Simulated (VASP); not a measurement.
# GeSe (Fm-3m) in VASP: a series of runs

The runs below take GeSe through dielectric tensor, with PBE.

All numbers are computed with VASP 6.6.1; they aren't measurements. Logs are shortened: lines on timing, memory, paths and dates and some standing lists are left out, and cuts for length are marked.

## Step 1: Starting point

The structure is cubic, space group Fm-3m (No. 225). The conventional cell has a = 5.617 Å, b = 5.617 Å, c = 5.617 Å, α = 90.00°, β = 90.00°, γ = 90.00°. Se (site symmetry m-3m) is surrounded by 6 Ge at 2.81 Å. Ge (site symmetry m-3m) is surrounded by 6 Se at 2.81 Å.

Measurements of this composition are mostly on another form, of space group No. 62.

## Step 2: Dielectric tensor, PBE

INCAR reads:

```
PREC = Accurate
ENCUT = 800
EDIFF = 1E-8
ISMEAR = 0
SIGMA = 0.01
LREAL = F
LASPH = T
NELM = 100
ALGO = Normal
ISIF = 2
LWAVE = F
LCHARG = F
GGA = PE
LEPSILON = T
```

KPOINTS reads:

```
Automatic mesh
0
Gamma
  14 14 14
```

POSCAR reads:

```
GeSe
1.0
    0.0000000000      2.8084536552      2.8084536552
    2.8084536552      0.0000000000      2.8084536552
    2.8084536552      2.8084536552      0.0000000000
Se Ge
1 1
Direct
    0.5000000000      0.5000000000      0.5000000000
    0.0000000000      0.0000000000      0.0000000000
```

Potentials or basis: VASP PAW PBE potentials, release 64 (Se, Ge_d).

On the command line:

```bash
$ cat potpaw_PBE.64/Se/POTCAR potpaw_PBE.64/Ge_d/POTCAR > POTCAR
$ mpirun -np 1 vasp_std > vasp.out
```

OUTCAR:

```text
PREC = Accurate
   ENCUT = 800
   EDIFF = 1E-8
   ISMEAR = 0
   LREAL = F
   LASPH = T
   NELM = 100
   ISIF = 2
   GGA = PE
   LEPSILON = T

 ion  position               nearest neighbor table
   1  0.500  0.500  0.500-   2 2.81   2 2.81   2 2.81   2 2.81   2 2.81   2 2.81
   2  0.000  0.000  0.000-   1 2.81   1 2.81   1 2.81   1 2.81   1 2.81   1 2.81

  LATTYP: Found a face centered cubic cell.
 ALAT       =     5.6169073104

  Lattice vectors:

 A1 = (   0.0000000000,   2.8084536552,   2.8084536552)
 A2 = (   2.8084536552,   0.0000000000,   2.8084536552)
 A3 = (   2.8084536552,   2.8084536552,   0.0000000000)

Analysis of symmetry for initial positions (statically):
=====================================================================
 Subroutine PRICEL returns:
 Original cell was already a primitive cell.

 Routine SETGRP: Setting up the symmetry group for a
 face centered cubic supercell.

 Subroutine GETGRP returns: Found 48 space group operations
 (whereof 48 operations were pure point group operations)
 out of a pool of 48 trial point group operations.

The static configuration has the point symmetry O_h .

Analysis of symmetry for dynamics (positions and initial velocities):
=====================================================================
 Subroutine PRICEL returns:
 Original cell was already a primitive cell.

 Routine SETGRP: Setting up the symmetry group for a
 face centered cubic supercell.

 Subroutine GETGRP returns: Found 48 space group operations
 (whereof 48 operations were pure point group operations)
 out of a pool of 48 trial point group operations.

The dynamic configuration has the point symmetry O_h .

 Subroutine INISYM returns: Found 48 space group operations
 (whereof 48 operations are pure point group operations),
 and found     1 'primitive' translations

----------------------------------------------------------------------------------------

                                     Primitive cell

  volume of cell :      44.3029

  direct lattice vectors                    reciprocal lattice vectors
     0.000000000  2.808453655  2.808453655    -0.178033915  0.178033915  0.178033915
     2.808453655  0.000000000  2.808453655     0.178033915 -0.178033915  0.178033915
     2.808453655  2.808453655  0.000000000     0.178033915  0.178033915 -0.178033915

  length of vectors
     3.971753248  3.971753248  3.971753248     0.308363787  0.308363787  0.308363787

  position of ions in fractional coordinates (direct lattice)
     0.500000000  0.500000000  0.500000000
     0.000000000  0.000000000  0.000000000

  ion indices of the primitive-cell ions
   primitive index   ion index
                 1           1
                 2           2

----------------------------------------------------------------------------------------

 KPOINTS: Automatic mesh

Automatic generation of k-mesh.
 Grid dimensions read from file:
 generate k-points for:   14   14   14

 Generating k-lattice:

  Cartesian coordinates                     Fractional coordinates (reciprocal lattice)
    -0.012716708  0.012716708  0.012716708     0.071428571  0.000000000  0.000000000
     0.012716708 -0.012716708  0.012716708     0.000000000  0.071428571  0.000000000
     0.012716708  0.012716708 -0.012716708     0.000000000  0.000000000  0.071428571

  Length of vectors
     0.022025985  0.022025985  0.022025985

  Shift w.r.t. Gamma in fractional coordinates (k-lattice)
     0.000000000  0.000000000  0.000000000

 Subroutine IBZKPT returns following result:
[... 81 lines left out ...]
 Gauss-broadening in eV      SIGMA  =   0.01
  energy-cutoff  :      800.00
  volume of cell :       44.30
 maximum number of plane-waves:      2295
 NGX is ok and might be reduce to    40
   NGX = 19   NGY = 19   NGZ = 19

--------------------------------------- Ionic step        1  -------------------------------------------

 number of electron      20.0000002 magnetization

 E-fermi :   5.3667     XC(G=0): -10.1451

 val. band max:        5.2819616277   @ k =   0.5000   0.0000   0.0000
 cond. band min:       5.4196406505   @ k =   0.5000   0.0000   0.0000
 fundamental gap:      0.1376790228
 Fermi energy:         5.3667229133

 k-point     1 :       0.0000    0.0000    0.0000
  band No.  band energies     occupation
      1     -19.8981      2.00000
      2     -19.8981      2.00000
      3     -19.8954      2.00000
      4     -19.8954      2.00000
      5     -19.8954      2.00000
      6      -9.6668      2.00000
      7      -0.2345      2.00000
      8       2.9295      2.00000
      9       2.9295      2.00000
     10       2.9295      2.00000
     11       9.3316      0.00000
     12       9.3316      0.00000
     13       9.3316      0.00000
     14      11.2411      0.00000
[... 377 lines left out ...]
      1     -19.9012      2.00000
      2     -19.8979      2.00000
      3     -19.8957      2.00000
      4     -19.8927      2.00000
      5     -19.8922      2.00000
      6      -8.9739      2.00000
      7      -2.3075      2.00000
      8       2.2333      2.00000
      9       2.3523      2.00000
     10       3.9802      2.00000
     11       6.5493      0.00000
     12       8.7004      0.00000
     13       8.7650      0.00000
     14      10.2550      0.00000

 [... further k-points ...]

  FORCE on cell =-STRESS in cart. coord.  units (eV):
  Direction    XX          YY          ZZ          XY          YZ          ZX
  --------------------------------------------------------------------------------------
  -------------------------------------------------------------------------------------
  Total        0.4320331      0.4320331      0.4320331      0.0000000     -0.0000000      0.0000000
  in kB       15.6241278     15.6241278     15.6241278      0.0000000     -0.0000000      0.0000000
  external PRESSURE =      15.6241278 kB  Pullay stress =       0.0000000 kB

 VOLUME and BASIS-vectors are now :
 -----------------------------------------------------------------------------
  energy-cutoff  :      800.00
  volume of cell :       44.30
      direct lattice vectors                 reciprocal lattice vectors
     0.000000000  2.808453655  2.808453655    -0.178033915  0.178033915  0.178033915
     2.808453655  0.000000000  2.808453655     0.178033915 -0.178033915  0.178033915
     2.808453655  2.808453655  0.000000000     0.178033915  0.178033915 -0.178033915

 POSITION                                       TOTAL-FORCE (eV/Angst)
 -----------------------------------------------------------------------------------
      2.80845      2.80845      2.80845         0.000000      0.000000      0.000000
      0.00000      0.00000      0.00000        -0.000000     -0.000000     -0.000000
 -----------------------------------------------------------------------------------
    total drift:                                0.000000     -0.000000     -0.000000

  FREE ENERGIE OF THE ION-ELECTRON SYSTEM (eV)
  ---------------------------------------------------
  free  energy   TOTEN  =        -8.4421550934 eV

  energy  without entropy=       -8.4421550934  energy(sigma->0) =       -8.44215509

 HEAD OF MICROSCOPIC STATIC DIELECTRIC TENSOR (INDEPENDENT PARTICLE, excluding Hartree and local field effects)
 ------------------------------------------------------
          74.847446    -0.000000     0.000000
          -0.000000    74.847446    -0.000000
          -0.000000    -0.000000    74.847446
 ------------------------------------------------------

 Free energy of the ion-electron system (eV)
  ---------------------------------------------------
  ---------------------------------------------------
  free energy    TOTEN  =        -9.19551168 eV

  energy without entropy =       -9.19551168

------------------------ aborting loop because EDIFF is reached ----------------------------------------

--------------------------------------- Ionic step        2  -------------------------------------------

------------------------ aborting loop because EDIFF is reached ----------------------------------------

--------------------------------------- Ionic step        3  -------------------------------------------

 Free energy of the ion-electron system (eV)
  ---------------------------------------------------
  ---------------------------------------------------
  free energy    TOTEN  =        -9.19550727 eV

  energy without entropy =       -9.19550727

------------------------ aborting loop because EDIFF is reached ----------------------------------------

 PIEZOELECTRIC TENSOR FIELD DIRECTION 3  (e Angst)
 -----------------------------------------------------------------------------
     0.01961  0.00000  0.00000           (  0.00000  0.00000  0.00000)
     0.00000  0.01961  0.00000           (  0.00000  0.00000  0.00000)
     0.00000  0.00000 -0.02757           (  0.00000  0.00000 -0.00000)

 PIEZOELECTRIC TENSOR FIELD DIRECTION 3  (C/m^2)
 -----------------------------------------------------------------------------
     0.00709  0.00000  0.00000
     0.00000  0.00709  0.00000
     0.00000  0.00000 -0.00997

 MACROSCOPIC STATIC DIELECTRIC TENSOR (including local field effects in DFT)
 ------------------------------------------------------
          73.791152     0.000000     0.000000
          -0.000000    73.791152    -0.000000
           0.000000     0.000000    73.791152
 ------------------------------------------------------

 PIEZOELECTRIC TENSOR (including local field effects)  for field in x, y, z        (e  Angst)
          XX          YY          ZZ          XY          YZ          ZX
  --------------------------------------------------------------------------------
  x     0.00000     0.00000     0.00000     0.00000     0.00000     0.00000
  y     0.00000     0.00000     0.00000     0.00000     0.00000     0.00000
  z     0.00000     0.00000     0.00000     0.00000     0.00000     0.00000

 PIEZOELECTRIC TENSOR (including local field effects)  for field in x, y, z        (C/m^2)
          XX          YY          ZZ          XY          YZ          ZX
  --------------------------------------------------------------------------------
  x     0.00000     0.00000     0.00000     0.00000     0.00000     0.00000
  y     0.00000     0.00000     0.00000     0.00000     0.00000     0.00000
  z     0.00000     0.00000     0.00000     0.00000     0.00000     0.00000

 BORN EFFECTIVE CHARGES (including local field effects) (in |e|, cummulative output)
 ---------------------------------------------------------------------------------
 ion    1
    1    -7.84503     0.00000     0.00000
    2     0.00000    -7.84503     0.00000
    3     0.00000     0.00000    -7.84503
 ion    2
    1     7.84503     0.00000     0.00000
    2     0.00000     7.84503     0.00000
    3     0.00000     0.00000     7.84503
```

Wall time 19 min (1 thread of Intel Xeon 6975P-C (Granite Rapids), shared host); peak memory 0.84 GiB.

What came out:

```
Band gap on the k mesh                  : 0.14 eV, direct
Electronic dielectric tensor (diagonal) : 73.79
Born charges (mean of the diagonal)     : Se -7.85; Ge +7.85 e
```

Electronic dielectric tensor:
```
73.79  0.00  0.00
 0.00 73.79  0.00
 0.00  0.00 73.79
```

Born effective charge tensors (e):
atom 1, Se
```
-7.85  0.00  0.00
 0.00 -7.85  0.00
 0.00  0.00 -7.85
```
atom 2, Ge
```
7.85 0.00 0.00
0.00 7.85 0.00
0.00 0.00 7.85
```

Caveat: the gap is small at this level, which inflates the dielectric constant.

## Step 3: Dielectric tensor, PBE

INCAR, as its differences from that of step 2:

```diff
@@ -1,3 +1,3 @@
 PREC = Accurate
-ENCUT = 800
+ENCUT = 650
 EDIFF = 1E-8
```

KPOINTS reads:

```
Automatic mesh
0
Gamma
  12 12 12
```

POSCAR is that of step 2.

Potentials or basis: VASP PAW PBE potentials, release 64 (Se, Ge_d).

On the command line:

```bash
$ cat potpaw_PBE.64/Se/POTCAR potpaw_PBE.64/Ge_d/POTCAR > POTCAR
$ mpirun -np 1 vasp_std > vasp.out
```

OUTCAR:

```text
PREC = Accurate
   ENCUT = 650
   EDIFF = 1E-8
   ISMEAR = 0
   LREAL = F
   LASPH = T
   NELM = 100
   ISIF = 2
   GGA = PE
   LEPSILON = T

 Found     72 irreducible k-points:

 Following reciprocal coordinates:
            Coordinates               Weight
  0.000000  0.000000  0.000000      1.000000
  0.083333  0.000000  0.000000      8.000000
  0.166667  0.000000  0.000000      8.000000
  0.250000  0.000000  0.000000      8.000000
  0.333333  0.000000  0.000000      8.000000
  0.416667  0.000000  0.000000      8.000000
   k-points           NKPTS =     72   k-points in BZ     NKDIM =     72   number of bands    NBANDS=     14
   number of dos      NEDOS =    301   number of ions     NIONS =      2
   total plane-waves  NPLWV =  46656
   dimension x,y,z NGX =    36 NGY =   36 NGZ =   36
   dimension x,y,z NGXF=    72 NGYF=   72 NGZF=   72
   ions per type =               1   1
   NGX,Y,Z   is equivalent  to a cutoff of  15.07, 15.07, 15.07 a.u.
   NGXF,Y,Z  is equivalent  to a cutoff of  30.14, 30.14, 30.14 a.u.
 SYSTEM =  unknown system
   PREC   = accura    normal or accurate (medium, high low for compatibility)
   ISTART =      0    job   : 0-new  1-cont  2-samecut
   ICHARG =      2    charge: 1-file 2-atom 10-const
   ISPIN  =      1    spin polarized calculation?
   LNONCOLLINEAR =      F non collinear calculations
   LSORBIT =      F    spin-orbit coupling
   LASPH  =      T    aspherical Exc in radial PAW
   ENCUT  =  650.0 eV  47.77 Ry    6.91 a.u.   8.26  8.26  8.26*2*pi/ulx,y,z
   NELM   =    100;   NELMIN=  2; NELMDL= -5     # of ELM steps
   EDIFF  = 0.1E-07   stopping-criterion for ELM
   LREAL  =      F    real-space projection
   EDIFFG = 0.1E-06   stopping-criterion for IOM
   NSW    =      0    number of steps for IOM
   IBRION =     -1    ionic relax: 0-MD 1-quasi-New 2-CG
   NFREE  =      0    steps in history (QN), initial steepest desc. (CG)
   ISIF   =      2    stress and relaxation
   ISYM   =      2    0-nonsym 1-usesym 2-fastsym
   POTIM  = 0.5000    time-step for ionic-motion
   TEBEG  =    0.0;   TEEND  =   0.0 temperature during run
   PSTRESS=    0.0 pullay stress
   NELECT =      20.0000    total number of electrons
   NUPDOWN=      -1.0000    fix difference up-down
   EMIN   =  10.00;   EMAX   =-10.00  energy-range for DOS
   EFERMI =   0.00;   METHOD = LEGACY
[... 176 lines left out ...]
 Free energy of the ion-electron system (eV)
  ---------------------------------------------------
  ---------------------------------------------------
  free energy    TOTEN  =       -10.94269776 eV

  energy without entropy =      -10.94269776

------------------------ aborting loop because EDIFF is reached ----------------------------------------

--------------------------------------- Ionic step        2  -------------------------------------------

------------------------ aborting loop because EDIFF is reached ----------------------------------------

--------------------------------------- Ionic step        3  -------------------------------------------

 Free energy of the ion-electron system (eV)
  ---------------------------------------------------
  ---------------------------------------------------
  free energy    TOTEN  =       -10.94267861 eV

  energy without entropy =      -10.94267861

------------------------ aborting loop because EDIFF is reached ----------------------------------------

 PIEZOELECTRIC TENSOR FIELD DIRECTION 3  (e Angst)
 -----------------------------------------------------------------------------
     0.02399  0.00000  0.00000           (  0.00000  0.00000  0.00000)
     0.00000  0.02399  0.00000           (  0.00000  0.00000 -0.00000)
     0.00000 -0.00000 -0.03175           (  0.00000 -0.00000 -0.00001)

 PIEZOELECTRIC TENSOR FIELD DIRECTION 3  (C/m^2)
 -----------------------------------------------------------------------------
     0.00868  0.00000  0.00000
     0.00000  0.00868  0.00000
     0.00000 -0.00000 -0.01148

 MACROSCOPIC STATIC DIELECTRIC TENSOR (including local field effects in DFT)
 ------------------------------------------------------
          88.256972     0.000000    -0.000000
          -0.000000    88.256972     0.000000
          -0.000000     0.000000    88.256972
 ------------------------------------------------------

 PIEZOELECTRIC TENSOR (including local field effects)  for field in x, y, z        (e  Angst)
          XX          YY          ZZ          XY          YZ          ZX
  --------------------------------------------------------------------------------
  x     0.00000     0.00000     0.00000     0.00000     0.00000     0.00000
  y     0.00000     0.00000     0.00000     0.00000     0.00000     0.00000
  z     0.00000     0.00000     0.00000     0.00000     0.00000     0.00000

 PIEZOELECTRIC TENSOR (including local field effects)  for field in x, y, z        (C/m^2)
          XX          YY          ZZ          XY          YZ          ZX
  --------------------------------------------------------------------------------
  x     0.00000     0.00000     0.00000     0.00000     0.00000     0.00000
  y     0.00000     0.00000     0.00000     0.00000     0.00000     0.00000
  z     0.00000     0.00000     0.00000     0.00000     0.00000     0.00000

 BORN EFFECTIVE CHARGES (including local field effects) (in |e|, cummulative output)
 ---------------------------------------------------------------------------------
 ion    1
    1    -8.30510     0.00000     0.00000
    2     0.00000    -8.30510     0.00000
    3     0.00000     0.00000    -8.30510
 ion    2
    1     8.30510     0.00000     0.00000
    2     0.00000     8.30510     0.00000
    3     0.00000     0.00000     8.30510
```

OSZICAR:

```text
N       E                     dE             d eps       ncg     rms          rms(c)
DAV:   1     0.130627161636E+03    0.13063E+03   -0.11871E+04  2154   0.339E+03
DAV:   2     0.745811671636E+01   -0.12317E+03   -0.12021E+03  2166   0.587E+02
DAV:   3    -0.811886057636E+01   -0.15577E+02   -0.15405E+02  2556   0.124E+02
[... 12 lines left out ...]
RMM:   8    -0.109429355549E+02   -0.10135E-02   -0.85818E-06  9140   0.140E-02    0.488E-03
RMM:   9    -0.109426644128E+02    0.27114E-03   -0.64168E-07  8792   0.454E-03    0.302E-04
RMM:  10    -0.109426781283E+02   -0.13715E-04   -0.84093E-06  9226   0.973E-04    0.175E-04
RMM:  11    -0.109426799891E+02   -0.18608E-05   -0.11511E-05  7790   0.290E-04    0.347E-05
RMM:  12    -0.109426784263E+02    0.15627E-05   -0.84635E-08  5948   0.103E-04    0.303E-05
RMM:  13    -0.109426786086E+02   -0.18230E-06   -0.24108E-07  2322   0.489E-05    0.763E-06
```

stdout:

```text
POSCAR found type information on POSCAR SeGe
 POSCAR found :  2 types and       2 ions
 scaLAPACK will be used
 LDA part: xc-table for (Slater+PW92), standard interpolation
 POSCAR, INCAR and KPOINTS ok, starting setup
 FFT: planning ... GRIDC
 FFT: planning ... GRID_SOFT
 FFT: planning ... GRID
 WAVECAR not read
 entering main loop
 Linear response reoptimize wavefunctions to high precision
 Linear response G [H, r] |phi>, progress :
  Direction:   1
 Linear response G [H, r] |phi>, progress :
  Direction:   2
 Linear response G [H, r] |phi>, progress :
  Direction:   3
 Linear response to external field (no local field effect), progress :
  Direction:   1
 dielectric tensor                  component  1 :    80.283   -24.526   -33.795
 Linear response to external field (no local field effect), progress :
  Direction:   2
 dielectric tensor                  component  2 :   -24.526   120.097    25.522
 Linear response to external field (no local field effect), progress :
  Direction:   3
 dielectric tensor                  component  3 :   -33.795    25.522    67.978
 Linear response to external field, progress :
  Direction:   1
 dielectric tensor                  component  1 :    88.257   -32.358   -36.961
 Linear response to external field, progress :
  Direction:   2
 dielectric tensor                  component  2 :   -38.037    88.257    39.274
 Linear response to external field, progress :
  Direction:   3
 dielectric tensor                  component  3 :   -43.962    42.288    88.257
 Born effective charges drift removed
```

It took 7.9 min on 1 thread of Intel Xeon 6975P-C (Granite Rapids), shared host; peak memory 0.51 GiB.

These settings aren't checked as converged: the numbers below hold their error.

Results:

```
Band gap on the k mesh                  : 0.14 eV, direct
Electronic dielectric tensor (diagonal) : 88.26
Born charges (mean of the diagonal)     : Se -8.31; Ge +8.31 e
```

Caveat: the gap is small at this level, which inflates the dielectric constant.
